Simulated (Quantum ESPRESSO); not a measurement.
# AlRh (Pm-3m) in Quantum ESPRESSO: notebook, part 2 of 2

Quantum ESPRESSO 7.5.

## Step 4: Phonons, PBE

File pw.in:

```
&CONTROL
  calculation = 'scf'
  prefix = 'pwscf'
  outdir = './tmp'
  pseudo_dir = './pseudo'
  tprnfor = .true.
  tstress = .true.
  disk_io = 'low'
/
&SYSTEM
  ibrav = 0
  nat = 2
  ntyp = 2
  ecutwfc = 45
  ecutrho = 360
  nbnd = 15
  occupations = 'smearing'
  smearing = 'mv'
  degauss = 0.01469973
/
&ELECTRONS
  conv_thr = 4d-10
  electron_maxstep = 120
  mixing_beta = 0.5
/
ATOMIC_SPECIES
Rh   102.9055 rh_pbe_v1.4.uspp.F.UPF
Al    26.9815 al_pbe_v1.uspp.F.UPF
CELL_PARAMETERS angstrom
   2.9773224700    0.0000000000    0.0000000000
   0.0000000000    2.9773224700    0.0000000000
   0.0000000000    0.0000000000    2.9773224700
ATOMIC_POSITIONS crystal
Rh     0.5000000000    0.5000000000    0.5000000000
Al     0.0000000000    0.0000000000    0.0000000000
K_POINTS automatic
9 9 9 0 0 0
```

File scf2.in:

```
&CONTROL
  calculation = 'scf'
  prefix = 'pwscf'
  outdir = './tmp'
  pseudo_dir = './pseudo'
  tprnfor = .true.
  tstress = .true.
  disk_io = 'low'
/
&SYSTEM
  ibrav = 0
  nat = 2
  ntyp = 2
  ecutwfc = 45
  ecutrho = 360
  nbnd = 15
  occupations = 'smearing'
  smearing = 'mv'
  degauss = 0.01469973
/
&ELECTRONS
  conv_thr = 1d-13
  electron_maxstep = 120
  mixing_beta = 0.5
  startingpot = 'file'
  startingwfc = 'file'
/
ATOMIC_SPECIES
Rh   102.9055 rh_pbe_v1.4.uspp.F.UPF
Al    26.9815 al_pbe_v1.uspp.F.UPF
CELL_PARAMETERS angstrom
   2.9773224700    0.0000000000    0.0000000000
   0.0000000000    2.9773224700    0.0000000000
   0.0000000000    0.0000000000    2.9773224700
ATOMIC_POSITIONS crystal
Rh     0.5000000000    0.5000000000    0.5000000000
Al     0.0000000000    0.0000000000    0.0000000000
K_POINTS automatic
9 9 9 0 0 0
```

File ph.in:

```
phonons of AlRh
&INPUTPH
  prefix = 'pwscf'
  outdir = './tmp'
  tr2_ph = 1d-18
  fildyn = 'dyn'
  niter_ph = 90
  alpha_mix(1) = 0.4
/
0.5000000000 0.5000000000 0.5000000000
```

Potentials or basis: GBRV 1.5 PBE.

Run with:

```
$ OMP_NUM_THREADS=1 pw.x -in pw.in > pw.out
$ OMP_NUM_THREADS=1 pw.x -in scf2.in > scf2.out
$ OMP_NUM_THREADS=1 ph.x -in ph.in > ph.out
```

pw.out:

```text
This program is part of the open-source Quantum ESPRESSO suite
     for quantum simulation of materials; please cite
[... 9 lines left out ...]
     --------------------
     sticks:   dense  smooth     PW     G-vecs:    dense   smooth      PW
     Sum         889     441    145                20377     7153    1309

     Using Slab Decomposition

     bravais-lattice index     =            0
     lattice parameter (alat)  =       5.6263  a.u.
     unit-cell volume          =     178.1042 (a.u.)^3
     number of atoms/cell      =            2
     number of atomic types    =            2
     number of electrons       =        18.00
     number of Kohn-Sham states=           15
     kinetic-energy cutoff     =      45.0000  Ry
     charge density cutoff     =     360.0000  Ry
     scf convergence threshold =      4.0E-10
     mixing beta               =       0.5000
     number of iterations used =            8  plain     mixing
     Exchange-correlation= SLA  PW   PBE  PBE
                           (   1   4   3   4   0   0   0)

     celldm(1)=   5.626324  celldm(2)=   0.000000  celldm(3)=   0.000000
     celldm(4)=   0.000000  celldm(5)=   0.000000  celldm(6)=   0.000000

     crystal axes: (cart. coord. in units of alat)
               a(1) = (   1.000000   0.000000   0.000000 )
               a(2) = (   0.000000   1.000000   0.000000 )
               a(3) = (   0.000000   0.000000   1.000000 )

     reciprocal axes: (cart. coord. in units 2 pi/alat)
[... 77 lines left out ...]
        k(   34) = (   0.3333333   0.4444444   0.4444444), wk =   0.0658436
        k(   35) = (   0.4444444   0.4444444   0.4444444), wk =   0.0219479

     Dense  grid:    20377 G-vectors     FFT dimensions: (  36,  36,  36)

     Smooth grid:     7153 G-vectors     FFT dimensions: (  25,  25,  25)

     Initial potential from superposition of free atoms

     starting charge      17.4974, renormalised to      18.0000

     negative rho (up, down):  5.530E-02 0.000E+00
     Starting wfcs are   16 randomized atomic wfcs

     Self-consistent Calculation

     iteration #  1     ecut=    45.00 Ry     beta= 0.50
     Davidson diagonalization with overlap
     ethr =  1.00E-02,  avg # of iterations =  4.6

     negative rho (up, down):  5.753E-02 0.000E+00
[... 67 lines left out ...]
     iteration #  9     ecut=    45.00 Ry     beta= 0.50
     Davidson diagonalization with overlap
     ethr =  2.19E-11,  avg # of iterations =  1.3

     negative rho (up, down):  5.653E-02 0.000E+00

     End of self-consistent calculation

          k = 0.0000 0.0000 0.0000 (   925 PWs)   bands (ev):

   -30.1868 -30.1868 -30.1868   5.6825  11.6075  11.6075  14.8574  14.8574
    14.8574  21.6296  21.6296  21.6296  26.1490  26.1490  30.1458
[... 168 lines left out ...]
   -30.2983 -30.2979 -30.2979  10.5491  10.7542  10.7542  15.7904  15.7904
    18.2608  18.6998  19.6523  19.6523  23.5011  23.5011  23.9234

     the Fermi energy is    16.4995 ev

!    total energy              =    -178.06674295 Ry
     estimated scf accuracy    <          1.9E-10 Ry
     smearing contrib. (-TS)   =       0.00011494 Ry
     internal energy E=F+TS    =    -178.06685789 Ry

     The total energy is F=E-TS. E is the sum of the following terms:
     one-electron contribution =     -52.09648652 Ry
     hartree contribution      =      39.34264830 Ry
     xc contribution           =     -34.48126512 Ry
     ewald contribution        =    -130.83175455 Ry

     convergence has been achieved in   9 iterations

     negative rho (up, down):  5.653E-02 0.000E+00

     Forces acting on atoms (cartesian axes, Ry/au):

     atom    1 type  1   force =     0.00000000    0.00000000    0.00000000
     atom    2 type  2   force =     0.00000000    0.00000000    0.00000000

     Total force =     0.000000     Total SCF correction =     0.000000

     Computing stress (Cartesian axis) and pressure

     negative rho (up, down):  5.653E-02 0.000E+00
          total   stress  (Ry/bohr**3)                   (kbar)     P=       50.46
   0.00034300   0.00000000   0.00000000           50.46        0.00        0.00
   0.00000000   0.00034300   0.00000000            0.00       50.46        0.00
   0.00000000   0.00000000   0.00034300            0.00        0.00       50.46

=------------------------------------------------------------------------------=
   JOB DONE.
=------------------------------------------------------------------------------=
```

ph.out:

```text
This program is part of the open-source Quantum ESPRESSO suite
     for quantum simulation of materials; please cite
         "P. Giannozzi et al., J. Phys.:Condens. Matter 21 395502 (2009);
         "P. Giannozzi et al., J. Phys.:Condens. Matter 29 465901 (2017);
         "P. Giannozzi et al., J. Chem. Phys. 152 154105 (2020);
     in publications or presentations arising from this work. More details at

[... 785 lines left out ...]
     freq (   4-   6) =        332.9  [cm-1]   --> T_1u G_15  G_4-

     INITIALIZATION:

     DYNAMICAL MATRIX:

      Additional routines

=------------------------------------------------------------------------------=
   JOB DONE.
=------------------------------------------------------------------------------=
```

Results:

* Free energy: -2422.7215 eV
* Pressure after relaxing: 5.1 GPa
* Band gap on the k mesh: none (metal or under the smearing width)
* Highest phonon frequency at the q point run: 333 cm⁻¹

Phonon frequencies in cm⁻¹ (negative: imaginary):
| q point | frequencies |
| --- | --- |
| (0.500, 0.500, 0.500) | 174 174 174 333 333 333 |

Phonon modes at q = (0.500, 0.500, 0.500) in reciprocal lattice units:
```tsv
mode	symmetry	cm⁻¹
1	T_2g	174
2	T_2g	174
3	T_2g	174
4	T_1u	333
5	T_1u	333
6	T_1u	333
```

Caveat: the mesh is thin for the phonons of a metal; the cell is more than 3 GPa from zero pressure, which shifts response properties; the q point doesn't lie on the k mesh, which can shift a metal's frequencies strongly unless the mesh is converged.

## Step 5: Phonons, PBE

pw.in is that of step 4.

scf2.in is that of step 4.

Edit ph.in of step 4 so:

```diff
@@ -9,2 +9,2 @@
 /
-0.5000000000 0.5000000000 0.5000000000
+0.0000000000 0.5000000000 0.0000000000
```

Potentials or basis: GBRV 1.5 PBE.

Run with:

```
$ OMP_NUM_THREADS=1 pw.x -in pw.in > pw.out
$ OMP_NUM_THREADS=1 pw.x -in scf2.in > scf2.out
$ OMP_NUM_THREADS=1 ph.x -in ph.in > ph.out
```

pw.out:

```text
This program is part of the open-source Quantum ESPRESSO suite
     for quantum simulation of materials; please cite
[... 9 lines left out ...]
     --------------------
     sticks:   dense  smooth     PW     G-vecs:    dense   smooth      PW
     Sum         889     441    145                20377     7153    1309

     Using Slab Decomposition

     bravais-lattice index     =            0
     lattice parameter (alat)  =       5.6263  a.u.
     unit-cell volume          =     178.1042 (a.u.)^3
     number of atoms/cell      =            2
     number of atomic types    =            2
     number of electrons       =        18.00
     number of Kohn-Sham states=           15
     kinetic-energy cutoff     =      45.0000  Ry
     charge density cutoff     =     360.0000  Ry
     scf convergence threshold =      4.0E-10
     mixing beta               =       0.5000
     number of iterations used =            8  plain     mixing
     Exchange-correlation= SLA  PW   PBE  PBE
[... 184 lines left out ...]
          k = 0.0000 0.0000 0.0000 (   925 PWs)   bands (ev):

   -30.1868 -30.1868 -30.1868   5.6825  11.6075  11.6075  14.8574  14.8574
    14.8574  21.6296  21.6296  21.6296  26.1490  26.1490  30.1458
[... 168 lines left out ...]
   -30.2983 -30.2979 -30.2979  10.5491  10.7542  10.7542  15.7904  15.7904
    18.2608  18.6998  19.6523  19.6523  23.5011  23.5011  23.9234

     the Fermi energy is    16.4995 ev

!    total energy              =    -178.06674295 Ry
     estimated scf accuracy    <          1.9E-10 Ry
     smearing contrib. (-TS)   =       0.00011494 Ry
     internal energy E=F+TS    =    -178.06685789 Ry

     The total energy is F=E-TS. E is the sum of the following terms:
     one-electron contribution =     -52.09648652 Ry
     hartree contribution      =      39.34264830 Ry
     xc contribution           =     -34.48126512 Ry
     ewald contribution        =    -130.83175455 Ry

     convergence has been achieved in   9 iterations

     negative rho (up, down):  5.653E-02 0.000E+00

     Forces acting on atoms (cartesian axes, Ry/au):

     atom    1 type  1   force =     0.00000000    0.00000000    0.00000000
     atom    2 type  2   force =     0.00000000    0.00000000    0.00000000

     Total force =     0.000000     Total SCF correction =     0.000000

     Computing stress (Cartesian axis) and pressure

     negative rho (up, down):  5.653E-02 0.000E+00
          total   stress  (Ry/bohr**3)                   (kbar)     P=       50.46
   0.00034300   0.00000000   0.00000000           50.46        0.00        0.00
   0.00000000   0.00034300   0.00000000            0.00       50.46        0.00
   0.00000000   0.00000000   0.00034300            0.00        0.00       50.46

=------------------------------------------------------------------------------=
   JOB DONE.
=------------------------------------------------------------------------------=
```

scf2.out:

```text
This program is part of the open-source Quantum ESPRESSO suite
     for quantum simulation of materials; please cite
[... 9 lines left out ...]
     --------------------
     sticks:   dense  smooth     PW     G-vecs:    dense   smooth      PW
     Sum         889     441    145                20377     7153    1309
[... 371 lines left out ...]
   0.00034346   0.00000000   0.00000000           50.53        0.00        0.00
   0.00000000   0.00034346   0.00000000            0.00       50.53        0.00
   0.00000000   0.00000000   0.00034346            0.00        0.00       50.53

=------------------------------------------------------------------------------=
   JOB DONE.
=------------------------------------------------------------------------------=
```

What came out:

| Property | Result |
| --- | --- |
| Free energy | -2422.7215 eV |
| Pressure after relaxing | 5.1 GPa |
| Band gap on the k mesh | none (metal or under the smearing width) |
| Highest phonon frequency at the q point run | 402 cm⁻¹ |

Phonon frequencies in cm⁻¹ (negative: imaginary):
```
              q point            frequencies
(0.000, 0.500, 0.000)  52 52 178 282 282 402
```

Phonon modes at q = (0.000, 0.500, 0.000) in reciprocal lattice units:
```csv
mode,symmetry,cm⁻¹
1,E_g,52
2,E_g,52
3,A_1g,178
4,E_u,282
5,E_u,282
6,A_2u,402
```

Caveat: the mesh is thin for the phonons of a metal; the cell is more than 3 GPa from zero pressure, which shifts response properties; the q point doesn't lie on the k mesh, which can shift a metal's frequencies strongly unless the mesh is converged.
